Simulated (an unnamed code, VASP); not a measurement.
# InAs in two plane-wave programs, part 2 of 3

Aim: how closely do two programs agree when they are given the same cell, functional and k mesh? The structure shown is the end of the unnamed-code relaxation below.

VASP 6.6.1 and the unnamed code.

So far: The starting structure; the unnamed code: relaxation, r2SCAN.

**3. VASP: single point, r2SCAN**

Level of this step: r2SCAN; plane waves and PAW (As, In_d) (VASP).

The same cell, functional, mesh and smearing now go to VASP, with its own data sets.

Lines of VASP's logs that name or quote its potential files are left out.

File INCAR:

```
SYSTEM = InAs
PREC = Accurate
ENCUT = 550
EDIFF = 1E-06
NELM = 120
ISMEAR = 0
SIGMA = 0.01
LREAL = .FALSE.
ALGO = Normal
METAGGA = R2SCAN
LASPH = .TRUE.
NBANDS = 15
LORBIT = 11
LWAVE = .FALSE.
LCHARG = .FALSE.
ISIF = 2
ISYM = 2
GGA_COMPAT = .FALSE.
EFERMI = MIDGAP
LMIXTAU = .TRUE.
KPAR = 2
```

File POSCAR:

```
InAs
1.0
   -0.0313456453      3.0244689898      3.0860756469
    3.0244689898     -0.0313456453      3.0860756469
    2.9931233446      2.9931233446      0.0000000000
As In
1 1
Direct
    0.7483031997      0.7483031997      0.7516856945
    0.0016968003      0.0016968003      0.9983143055
```

File KPOINTS:

```
Points of the shifted mesh
1728
Reciprocal
 0.0416666667  0.0416666667  0.0416666667 1
 0.0416666667  0.0416666667  0.1250000000 1
 0.0416666667  0.0416666667  0.2083333333 1
 0.0416666667  0.0416666667  0.2916666667 1
 0.0416666667  0.0416666667  0.3750000000 1
 0.0416666667  0.0416666667  0.4583333333 1
 0.0416666667  0.0416666667  0.5416666667 1
 0.0416666667  0.0416666667  0.6250000000 1
 0.0416666667  0.0416666667  0.7083333333 1
 0.0416666667  0.0416666667  0.7916666667 1
 0.0416666667  0.0416666667  0.8750000000 1
 0.0416666667  0.0416666667  0.9583333333 1
 0.0416666667  0.1250000000  0.0416666667 1
 0.0416666667  0.1250000000  0.1250000000 1
 0.0416666667  0.1250000000  0.2083333333 1
 0.0416666667  0.1250000000  0.2916666667 1
 0.0416666667  0.1250000000  0.3750000000 1
 0.0416666667  0.1250000000  0.4583333333 1
 0.0416666667  0.1250000000  0.5416666667 1
 0.0416666667  0.1250000000  0.6250000000 1
 0.0416666667  0.1250000000  0.7083333333 1
 0.0416666667  0.1250000000  0.7916666667 1
 0.0416666667  0.1250000000  0.8750000000 1
 0.0416666667  0.1250000000  0.9583333333 1
 0.0416666667  0.2083333333  0.0416666667 1
 0.0416666667  0.2083333333  0.1250000000 1
 0.0416666667  0.2083333333  0.2083333333 1
 0.0416666667  0.2083333333  0.2916666667 1
 0.0416666667  0.2083333333  0.3750000000 1
 0.0416666667  0.2083333333  0.4583333333 1
 0.0416666667  0.2083333333  0.5416666667 1
 0.0416666667  0.2083333333  0.6250000000 1
 0.0416666667  0.2083333333  0.7083333333 1
 0.0416666667  0.2083333333  0.7916666667 1
 0.0416666667  0.2083333333  0.8750000000 1
 0.0416666667  0.2083333333  0.9583333333 1
 0.0416666667  0.2916666667  0.0416666667 1
 0.0416666667  0.2916666667  0.1250000000 1
 0.0416666667  0.2916666667  0.2083333333 1
 0.0416666667  0.2916666667  0.2916666667 1
 0.0416666667  0.2916666667  0.3750000000 1
 0.0416666667  0.2916666667  0.4583333333 1
 0.0416666667  0.2916666667  0.5416666667 1
 0.0416666667  0.2916666667  0.6250000000 1
 0.0416666667  0.2916666667  0.7083333333 1
 0.0416666667  0.2916666667  0.7916666667 1
 0.0416666667  0.2916666667  0.8750000000 1
 0.0416666667  0.2916666667  0.9583333333 1
 0.0416666667  0.3750000000  0.0416666667 1
 0.0416666667  0.3750000000  0.1250000000 1
 0.0416666667  0.3750000000  0.2083333333 1
 0.0416666667  0.3750000000  0.2916666667 1
 0.0416666667  0.3750000000  0.3750000000 1
 0.0416666667  0.3750000000  0.4583333333 1
 0.0416666667  0.3750000000  0.5416666667 1
 0.0416666667  0.3750000000  0.6250000000 1
 0.0416666667  0.3750000000  0.7083333333 1
 0.0416666667  0.3750000000  0.7916666667 1
 0.0416666667  0.3750000000  0.8750000000 1
 0.0416666667  0.3750000000  0.9583333333 1
 0.0416666667  0.4583333333  0.0416666667 1
 0.0416666667  0.4583333333  0.1250000000 1
 0.0416666667  0.4583333333  0.2083333333 1
 0.0416666667  0.4583333333  0.2916666667 1
 0.0416666667  0.4583333333  0.3750000000 1
 0.0416666667  0.4583333333  0.4583333333 1
 0.0416666667  0.4583333333  0.5416666667 1
 0.0416666667  0.4583333333  0.6250000000 1
 0.0416666667  0.4583333333  0.7083333333 1
 0.0416666667  0.4583333333  0.7916666667 1
 0.0416666667  0.4583333333  0.8750000000 1
 0.0416666667  0.4583333333  0.9583333333 1
 0.0416666667  0.5416666667  0.0416666667 1
 0.0416666667  0.5416666667  0.1250000000 1
 0.0416666667  0.5416666667  0.2083333333 1
 0.0416666667  0.5416666667  0.2916666667 1
 0.0416666667  0.5416666667  0.3750000000 1
 0.0416666667  0.5416666667  0.4583333333 1
 0.0416666667  0.5416666667  0.5416666667 1
 0.0416666667  0.5416666667  0.6250000000 1
 0.0416666667  0.5416666667  0.7083333333 1
 0.0416666667  0.5416666667  0.7916666667 1
 0.0416666667  0.5416666667  0.8750000000 1
 0.0416666667  0.5416666667  0.9583333333 1
 0.0416666667  0.6250000000  0.0416666667 1
 0.0416666667  0.6250000000  0.1250000000 1
 0.0416666667  0.6250000000  0.2083333333 1
 0.0416666667  0.6250000000  0.2916666667 1
 0.0416666667  0.6250000000  0.3750000000 1
 0.0416666667  0.6250000000  0.4583333333 1
 0.0416666667  0.6250000000  0.5416666667 1
 0.0416666667  0.6250000000  0.6250000000 1
 0.0416666667  0.6250000000  0.7083333333 1
 0.0416666667  0.6250000000  0.7916666667 1
 0.0416666667  0.6250000000  0.8750000000 1
 0.0416666667  0.6250000000  0.9583333333 1
 0.0416666667  0.7083333333  0.0416666667 1
 0.0416666667  0.7083333333  0.1250000000 1
 0.0416666667  0.7083333333  0.2083333333 1
 0.0416666667  0.7083333333  0.2916666667 1
 0.0416666667  0.7083333333  0.3750000000 1
 0.0416666667  0.7083333333  0.4583333333 1
 0.0416666667  0.7083333333  0.5416666667 1
 0.0416666667  0.7083333333  0.6250000000 1
 0.0416666667  0.7083333333  0.7083333333 1
 0.0416666667  0.7083333333  0.7916666667 1
 0.0416666667  0.7083333333  0.8750000000 1
 0.0416666667  0.7083333333  0.9583333333 1
 0.0416666667  0.7916666667  0.0416666667 1
 0.0416666667  0.7916666667  0.1250000000 1
 0.0416666667  0.7916666667  0.2083333333 1
 0.0416666667  0.7916666667  0.2916666667 1
[... 1390 lines left out ...]
 0.8750000000  0.4583333333  0.1250000000 1
 0.8750000000  0.4583333333  0.2083333333 1
 0.8750000000  0.4583333333  0.2916666667 1
 0.8750000000  0.4583333333  0.3750000000 1
 0.8750000000  0.4583333333  0.4583333333 1
 0.8750000000  0.4583333333  0.5416666667 1
 0.8750000000  0.4583333333  0.6250000000 1
 0.8750000000  0.4583333333  0.7083333333 1
 0.8750000000  0.4583333333  0.7916666667 1
 0.8750000000  0.4583333333  0.8750000000 1
 0.8750000000  0.4583333333  0.9583333333 1
 0.8750000000  0.5416666667  0.0416666667 1
 0.8750000000  0.5416666667  0.1250000000 1
 0.8750000000  0.5416666667  0.2083333333 1
 0.8750000000  0.5416666667  0.2916666667 1
 0.8750000000  0.5416666667  0.3750000000 1
 0.8750000000  0.5416666667  0.4583333333 1
 0.8750000000  0.5416666667  0.5416666667 1
 0.8750000000  0.5416666667  0.6250000000 1
 0.8750000000  0.5416666667  0.7083333333 1
 0.8750000000  0.5416666667  0.7916666667 1
 0.8750000000  0.5416666667  0.8750000000 1
 0.8750000000  0.5416666667  0.9583333333 1
 0.8750000000  0.6250000000  0.0416666667 1
 0.8750000000  0.6250000000  0.1250000000 1
 0.8750000000  0.6250000000  0.2083333333 1
 0.8750000000  0.6250000000  0.2916666667 1
 0.8750000000  0.6250000000  0.3750000000 1
 0.8750000000  0.6250000000  0.4583333333 1
 0.8750000000  0.6250000000  0.5416666667 1
 0.8750000000  0.6250000000  0.6250000000 1
 0.8750000000  0.6250000000  0.7083333333 1
 0.8750000000  0.6250000000  0.7916666667 1
 0.8750000000  0.6250000000  0.8750000000 1
 0.8750000000  0.6250000000  0.9583333333 1
 0.8750000000  0.7083333333  0.0416666667 1
 0.8750000000  0.7083333333  0.1250000000 1
 0.8750000000  0.7083333333  0.2083333333 1
 0.8750000000  0.7083333333  0.2916666667 1
 0.8750000000  0.7083333333  0.3750000000 1
 0.8750000000  0.7083333333  0.4583333333 1
 0.8750000000  0.7083333333  0.5416666667 1
 0.8750000000  0.7083333333  0.6250000000 1
 0.8750000000  0.7083333333  0.7083333333 1
 0.8750000000  0.7083333333  0.7916666667 1
 0.8750000000  0.7083333333  0.8750000000 1
 0.8750000000  0.7083333333  0.9583333333 1
 0.8750000000  0.7916666667  0.0416666667 1
 0.8750000000  0.7916666667  0.1250000000 1
 0.8750000000  0.7916666667  0.2083333333 1
 0.8750000000  0.7916666667  0.2916666667 1
 0.8750000000  0.7916666667  0.3750000000 1
 0.8750000000  0.7916666667  0.4583333333 1
 0.8750000000  0.7916666667  0.5416666667 1
 0.8750000000  0.7916666667  0.6250000000 1
 0.8750000000  0.7916666667  0.7083333333 1
 0.8750000000  0.7916666667  0.7916666667 1
 0.8750000000  0.7916666667  0.8750000000 1
 0.8750000000  0.7916666667  0.9583333333 1
 0.8750000000  0.8750000000  0.0416666667 1
 0.8750000000  0.8750000000  0.1250000000 1
 0.8750000000  0.8750000000  0.2083333333 1
 0.8750000000  0.8750000000  0.2916666667 1
 0.8750000000  0.8750000000  0.3750000000 1
 0.8750000000  0.8750000000  0.4583333333 1
 0.8750000000  0.8750000000  0.5416666667 1
 0.8750000000  0.8750000000  0.6250000000 1
 0.8750000000  0.8750000000  0.7083333333 1
 0.8750000000  0.8750000000  0.7916666667 1
 0.8750000000  0.8750000000  0.8750000000 1
 0.8750000000  0.8750000000  0.9583333333 1
 0.8750000000  0.9583333333  0.0416666667 1
 0.8750000000  0.9583333333  0.1250000000 1
 0.8750000000  0.9583333333  0.2083333333 1
 0.8750000000  0.9583333333  0.2916666667 1
 0.8750000000  0.9583333333  0.3750000000 1
 0.8750000000  0.9583333333  0.4583333333 1
 0.8750000000  0.9583333333  0.5416666667 1
 0.8750000000  0.9583333333  0.6250000000 1
 0.8750000000  0.9583333333  0.7083333333 1
 0.8750000000  0.9583333333  0.7916666667 1
 0.8750000000  0.9583333333  0.8750000000 1
 0.8750000000  0.9583333333  0.9583333333 1
 0.9583333333  0.0416666667  0.0416666667 1
 0.9583333333  0.0416666667  0.1250000000 1
 0.9583333333  0.0416666667  0.2083333333 1
 0.9583333333  0.0416666667  0.2916666667 1
 0.9583333333  0.0416666667  0.3750000000 1
 0.9583333333  0.0416666667  0.4583333333 1
 0.9583333333  0.0416666667  0.5416666667 1
 0.9583333333  0.0416666667  0.6250000000 1
 0.9583333333  0.0416666667  0.7083333333 1
 0.9583333333  0.0416666667  0.7916666667 1
 0.9583333333  0.0416666667  0.8750000000 1
 0.9583333333  0.0416666667  0.9583333333 1
 0.9583333333  0.1250000000  0.0416666667 1
 0.9583333333  0.1250000000  0.1250000000 1
 0.9583333333  0.1250000000  0.2083333333 1
 0.9583333333  0.1250000000  0.2916666667 1
 0.9583333333  0.1250000000  0.3750000000 1
 0.9583333333  0.1250000000  0.4583333333 1
 0.9583333333  0.1250000000  0.5416666667 1
 0.9583333333  0.1250000000  0.6250000000 1
 0.9583333333  0.1250000000  0.7083333333 1
 0.9583333333  0.1250000000  0.7916666667 1
 0.9583333333  0.1250000000  0.8750000000 1
 0.9583333333  0.1250000000  0.9583333333 1
 0.9583333333  0.2083333333  0.0416666667 1
 0.9583333333  0.2083333333  0.1250000000 1
 0.9583333333  0.2083333333  0.2083333333 1
 0.9583333333  0.2083333333  0.2916666667 1
 0.9583333333  0.2083333333  0.3750000000 1
 0.9583333333  0.2083333333  0.4583333333 1
 0.9583333333  0.2083333333  0.5416666667 1
 0.9583333333  0.2083333333  0.6250000000 1
 0.9583333333  0.2083333333  0.7083333333 1
 0.9583333333  0.2083333333  0.7916666667 1
 0.9583333333  0.2083333333  0.8750000000 1
 0.9583333333  0.2083333333  0.9583333333 1
 0.9583333333  0.2916666667  0.0416666667 1
 0.9583333333  0.2916666667  0.1250000000 1
 0.9583333333  0.2916666667  0.2083333333 1
 0.9583333333  0.2916666667  0.2916666667 1
 0.9583333333  0.2916666667  0.3750000000 1
 0.9583333333  0.2916666667  0.4583333333 1
 0.9583333333  0.2916666667  0.5416666667 1
 0.9583333333  0.2916666667  0.6250000000 1
 0.9583333333  0.2916666667  0.7083333333 1
 0.9583333333  0.2916666667  0.7916666667 1
 0.9583333333  0.2916666667  0.8750000000 1
 0.9583333333  0.2916666667  0.9583333333 1
 0.9583333333  0.3750000000  0.0416666667 1
 0.9583333333  0.3750000000  0.1250000000 1
 0.9583333333  0.3750000000  0.2083333333 1
 0.9583333333  0.3750000000  0.2916666667 1
 0.9583333333  0.3750000000  0.3750000000 1
 0.9583333333  0.3750000000  0.4583333333 1
 0.9583333333  0.3750000000  0.5416666667 1
 0.9583333333  0.3750000000  0.6250000000 1
 0.9583333333  0.3750000000  0.7083333333 1
 0.9583333333  0.3750000000  0.7916666667 1
 0.9583333333  0.3750000000  0.8750000000 1
 0.9583333333  0.3750000000  0.9583333333 1
 0.9583333333  0.4583333333  0.0416666667 1
 0.9583333333  0.4583333333  0.1250000000 1
 0.9583333333  0.4583333333  0.2083333333 1
 0.9583333333  0.4583333333  0.2916666667 1
 0.9583333333  0.4583333333  0.3750000000 1
 0.9583333333  0.4583333333  0.4583333333 1
 0.9583333333  0.4583333333  0.5416666667 1
 0.9583333333  0.4583333333  0.6250000000 1
 0.9583333333  0.4583333333  0.7083333333 1
 0.9583333333  0.4583333333  0.7916666667 1
 0.9583333333  0.4583333333  0.8750000000 1
 0.9583333333  0.4583333333  0.9583333333 1
 0.9583333333  0.5416666667  0.0416666667 1
 0.9583333333  0.5416666667  0.1250000000 1
 0.9583333333  0.5416666667  0.2083333333 1
 0.9583333333  0.5416666667  0.2916666667 1
 0.9583333333  0.5416666667  0.3750000000 1
 0.9583333333  0.5416666667  0.4583333333 1
 0.9583333333  0.5416666667  0.5416666667 1
 0.9583333333  0.5416666667  0.6250000000 1
 0.9583333333  0.5416666667  0.7083333333 1
 0.9583333333  0.5416666667  0.7916666667 1
 0.9583333333  0.5416666667  0.8750000000 1
 0.9583333333  0.5416666667  0.9583333333 1
 0.9583333333  0.6250000000  0.0416666667 1
 0.9583333333  0.6250000000  0.1250000000 1
 0.9583333333  0.6250000000  0.2083333333 1
 0.9583333333  0.6250000000  0.2916666667 1
 0.9583333333  0.6250000000  0.3750000000 1
 0.9583333333  0.6250000000  0.4583333333 1
 0.9583333333  0.6250000000  0.5416666667 1
 0.9583333333  0.6250000000  0.6250000000 1
 0.9583333333  0.6250000000  0.7083333333 1
 0.9583333333  0.6250000000  0.7916666667 1
 0.9583333333  0.6250000000  0.8750000000 1
 0.9583333333  0.6250000000  0.9583333333 1
 0.9583333333  0.7083333333  0.0416666667 1
 0.9583333333  0.7083333333  0.1250000000 1
 0.9583333333  0.7083333333  0.2083333333 1
 0.9583333333  0.7083333333  0.2916666667 1
 0.9583333333  0.7083333333  0.3750000000 1
 0.9583333333  0.7083333333  0.4583333333 1
 0.9583333333  0.7083333333  0.5416666667 1
 0.9583333333  0.7083333333  0.6250000000 1
 0.9583333333  0.7083333333  0.7083333333 1
 0.9583333333  0.7083333333  0.7916666667 1
 0.9583333333  0.7083333333  0.8750000000 1
 0.9583333333  0.7083333333  0.9583333333 1
 0.9583333333  0.7916666667  0.0416666667 1
 0.9583333333  0.7916666667  0.1250000000 1
 0.9583333333  0.7916666667  0.2083333333 1
 0.9583333333  0.7916666667  0.2916666667 1
 0.9583333333  0.7916666667  0.3750000000 1
 0.9583333333  0.7916666667  0.4583333333 1
 0.9583333333  0.7916666667  0.5416666667 1
 0.9583333333  0.7916666667  0.6250000000 1
 0.9583333333  0.7916666667  0.7083333333 1
 0.9583333333  0.7916666667  0.7916666667 1
 0.9583333333  0.7916666667  0.8750000000 1
 0.9583333333  0.7916666667  0.9583333333 1
 0.9583333333  0.8750000000  0.0416666667 1
 0.9583333333  0.8750000000  0.1250000000 1
 0.9583333333  0.8750000000  0.2083333333 1
 0.9583333333  0.8750000000  0.2916666667 1
 0.9583333333  0.8750000000  0.3750000000 1
 0.9583333333  0.8750000000  0.4583333333 1
 0.9583333333  0.8750000000  0.5416666667 1
 0.9583333333  0.8750000000  0.6250000000 1
 0.9583333333  0.8750000000  0.7083333333 1
 0.9583333333  0.8750000000  0.7916666667 1
 0.9583333333  0.8750000000  0.8750000000 1
 0.9583333333  0.8750000000  0.9583333333 1
 0.9583333333  0.9583333333  0.0416666667 1
 0.9583333333  0.9583333333  0.1250000000 1
 0.9583333333  0.9583333333  0.2083333333 1
 0.9583333333  0.9583333333  0.2916666667 1
 0.9583333333  0.9583333333  0.3750000000 1
 0.9583333333  0.9583333333  0.4583333333 1
 0.9583333333  0.9583333333  0.5416666667 1
 0.9583333333  0.9583333333  0.6250000000 1
 0.9583333333  0.9583333333  0.7083333333 1
 0.9583333333  0.9583333333  0.7916666667 1
 0.9583333333  0.9583333333  0.8750000000 1
 0.9583333333  0.9583333333  0.9583333333 1
```

PAW data sets: As and In_d (PBE family, release 64).

Run with:

```sh
> mpirun -np 2 vasp_std
```

The log of the run:

```text
[banner, memory and clock lines left out]
running    2 mpi-ranks, on    1 nodes
 distrk:  each k-point on    1 cores,    2 groups
 distr:  one band on    1 cores,    1 groups

 POSCAR found type information on POSCAR AsIn
 POSCAR found :  2 types and       2 ions
|                                                                             |
|               ----> ADVICE to this user running VASP <----                  |
|                                                                             |
|     You enforced a specific xc type in the INCAR file but a different       |
|     [... a line on the potential file left out ...]
|     I HOPE YOU KNOW WHAT YOU ARE DOING!                                     |
|                                                                             |

 LDA part: xc-table for (None), standard interpolation
 POSCAR, INCAR and KPOINTS ok, starting setup
 FFT: planning ... GRIDC
 FFT: planning ... GRID_SOFT
 FFT: planning ... GRID
 WAVECAR not read
 entering main loop
       N       E                     dE             d eps       ncg     rms          rms(c)
DAV:   1     0.857354138006E+02    0.85735E+02   -0.88201E+03 51980   0.137E+03
DAV:   2    -0.330614345132E+02   -0.11880E+03   -0.11426E+03 56173   0.318E+02
DAV:   3    -0.412268074724E+02   -0.81654E+01   -0.81162E+01 66988   0.838E+01
DAV:   4    -0.414461964175E+02   -0.21939E+00   -0.21931E+00 65388   0.150E+01
DAV:   5    -0.414562341883E+02   -0.10038E-01   -0.10038E-01 78788   0.266E+00    0.600E+00
DAV:   6    -0.380227683678E+02    0.34335E+01   -0.19966E+00 64251   0.321E+01    0.309E+00
DAV:   7    -0.380108204248E+02    0.11948E-01   -0.62752E-01 56054   0.109E+01    0.152E+00
DAV:   8    -0.380023834673E+02    0.84370E-02   -0.37649E-01 52092   0.712E+00    0.108E+00
DAV:   9    -0.380048955971E+02   -0.25121E-02   -0.20839E-02 69711   0.155E+00    0.842E-01
DAV:  10    -0.380456336504E+02   -0.40738E-01   -0.81903E-02 53977   0.310E+00    0.332E-01
DAV:  11    -0.380559946372E+02   -0.10361E-01   -0.14959E-02 53235   0.126E+00    0.306E-01
DAV:  12    -0.380556551162E+02    0.33952E-03   -0.39124E-03 53604   0.681E-01    0.237E-01
DAV:  13    -0.380552266538E+02    0.42846E-03   -0.23224E-03 55291   0.602E-01    0.867E-02
DAV:  14    -0.380566750985E+02   -0.14484E-02   -0.83143E-04 56523   0.273E-01    0.362E-02
DAV:  15    -0.380568306953E+02   -0.15560E-03   -0.12175E-04 68346   0.114E-01    0.297E-02
DAV:  16    -0.380568099571E+02    0.20738E-04   -0.17922E-05 62775   0.386E-02    0.223E-02
DAV:  17    -0.380568143656E+02   -0.44084E-05   -0.12991E-05 61102   0.385E-02    0.113E-02
DAV:  18    -0.380568188737E+02   -0.45081E-05   -0.14782E-05 66389   0.312E-02    0.305E-03
DAV:  19    -0.380568174568E+02    0.14169E-05   -0.24180E-06 58063   0.154E-02    0.528E-03
DAV:  20    -0.380568189208E+02   -0.14640E-05   -0.33714E-07 40998   0.931E-03    0.292E-03
DAV:  21    -0.380568193341E+02   -0.41328E-06   -0.50284E-07 33893   0.821E-03
   1 F= -.38056819E+02 E0= -.38056819E+02  d E =0.000000E+00
```

(Continued in part 3 of 3.)

[Lines on the potential files, build, host, timing and source positions are cut from VASP's logs without a mark.]

[Logs are printed without paths, hosts, clocks, repeated set-up lines and the standing remarks that a program may print on its own settings, such as how far it seeks lower states.]

[Hosts, paths, dates, database ids (printed as entryN), source tags and the programs' standing remarks are cut or masked in the printed files.]

[VASP runs that did not converge can be left out without a line of their own.]
